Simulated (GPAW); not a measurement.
Crystal: CuI (Marshite).

```
I Cu
1.0
     0.00000    3.03150    3.03150
     3.03150    0.00000    3.03150
     3.03150    3.03150    0.00000
I Cu
1 1
Direct
  0.00000 0.00000 0.00000
  0.75000 0.75000 0.75000
```

```yaml
Program: GPAW 26.7.0
Task: relaxation of cell and atoms
Functional: RPBE
Dispersion: D3(BJ)
Potentials_or_basis: the program's PAW data sets (release 1.2.1) made for this functional
Cutoff: 600 eV
Basis: pw
k_mesh: 8 × 8 × 8
Occupations: fermi-dirac, width 0.05 eV
Spin: no spin polarisation
```

At the start: pressure -6.3 GPa; volume 27.86 Å³/atom.

Where does the relaxation end?

Over 5 steps the energy falls by 83.5 meV/atom and the volume is 24.12 Å³/atom (-13.4 %); space group F-43m (No. 216, to 0.05 Å).

Step by step:
```csv
step,energy change (eV),largest force (eV/Å),pressure (GPa),volume (Å³)
1,0.0000,0.0000,-6.30,55.72
2,-0.0476,0.0000,-5.59,54.43
3,-0.1567,0.0000,2.12,46.73
4,-0.1667,0.0000,-0.36,48.51
5,-0.1669,0.0000,-0.02,48.24
```

Final structure:
```
I Cu
1.0
     0.00000    2.88931    2.88931
     2.88931    0.00000    2.88931
     2.88931    2.88931    0.00000
I Cu
1 1
Direct
  0.00000 0.00000 0.00000
  0.75000 0.75000 0.75000
```

Caveat: with this Cu data set, volumes or pressures lay over 1.5 % or 2 GPa off other programs in two to four cells of ten; the real-space grid changes only in steps as the cell moves; the volume moved by -13 % from the deposited cell, more than functionals usually miss.

Timing: the RPBE+D3(BJ) cell relaxation behind this (2 atoms in its input) took 66 s of wall time on one thread of Intel Xeon Platinum 8375C (Ice Lake). The host was shared with other jobs, which can slow a run.
